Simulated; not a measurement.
# SnS: relaxation of cell and atoms with PBEsol+D4

The system is SnS.

```xyz
2
Lattice="0.0000 2.9000 2.9000 2.9000 0.0000 2.9000 2.9000 2.9000 0.0000" Properties=species:S:1:pos:R:3 pbc="T T T"
Sn    2.9000    2.9000    2.9000
S     0.0000    0.0000    0.0000
```

Measurements of this composition are mostly on another form, of space group No. 62.

```yaml
Program: an electronic-structure code
Task: relaxation of cell and atoms
Functional: PBEsol
Dispersion: D4
Potentials_or_basis: built-in PAW
Cutoff: "420 eV (not typed: the program's choice for these potentials)"
k_mesh: 8 × 8 × 8
Occupations: fermi-dirac, width 0.05 eV
Spin: no spin polarisation
```

```yaml
Relaxed_volume: 23.10 Å³/atom
Relaxed_cell: a = 4.028 Å, b = 4.028 Å, c = 4.028 Å, α = 60.00°, β = 60.00°, γ = 60.00°
Space_group_after_relaxing_to_0.05_Å: Fm-3m (No. 225)
Energy_gained_by_relaxing: 13.1 meV/atom
Ionic_steps: 5
Pressure_after_relaxing: 0.0 GPa
Band_gap_on_the_k_mesh: 0.72 eV, indirect (least direct gap 0.82 eV)
```

Step by step:
```tsv
step	energy change (eV)	largest force (eV/Å)	volume (Å³)
1	0.0000	0.0000	48.78
2	-0.0183	0.0000	44.83
3	-0.0266	0.0000	46.32
4	-0.0267	0.0000	46.20
5	-0.0263	0.0000	46.20
```

Final structure:
```cif
data_structure
_symmetry_space_group_name_H-M 'P 1'
_symmetry_Int_Tables_number 1
_cell_length_a 4.0278
_cell_length_b 4.0278
_cell_length_c 4.0278
_cell_angle_alpha 60.000
_cell_angle_beta 60.000
_cell_angle_gamma 60.000
_cell_volume 46.20
loop_
_atom_site_label
_atom_site_type_symbol
_atom_site_fract_x
_atom_site_fract_y
_atom_site_fract_z
_atom_site_occupancy
Sn1 Sn 0.50000 0.50000 0.50000 1
S1 S 0.00000 0.00000 0.00000 1
```

Levels at points of the mesh, in eV from the valence-band top:
```
             k point  band 7  band 8  band 9  band 10  band 11  band 12  band 13  band 14
  (0.00, 0.00, 0.00)   -4.53   -2.64   -2.64    -2.64     5.16     5.16     5.16     5.89
 (0.00, 0.00, -0.50)   -8.49   -2.41   -2.41     0.00     1.00     1.48     1.48     8.45
(0.00, -0.50, -0.50)   -6.18   -5.77   -4.15    -4.15     2.82     5.87     5.87     5.92
```

Run time: 2.3 s on 2 threads of Intel(R) Xeon(R) 6975P-C (Granite Rapids), with other jobs on the host, peak memory 0.36 GiB.

Caveat: the plane-wave basis is chosen anew once the cell has moved, so the energies of steps on either side of that aren't comparable; spin-orbit coupling is left out, which moves the levels of the heavy elements; the PAW data sets come from PBE, with cores solved anew for the run's functional, which leaves a small shift of forces and pressure. A k mesh can miss the band edges.
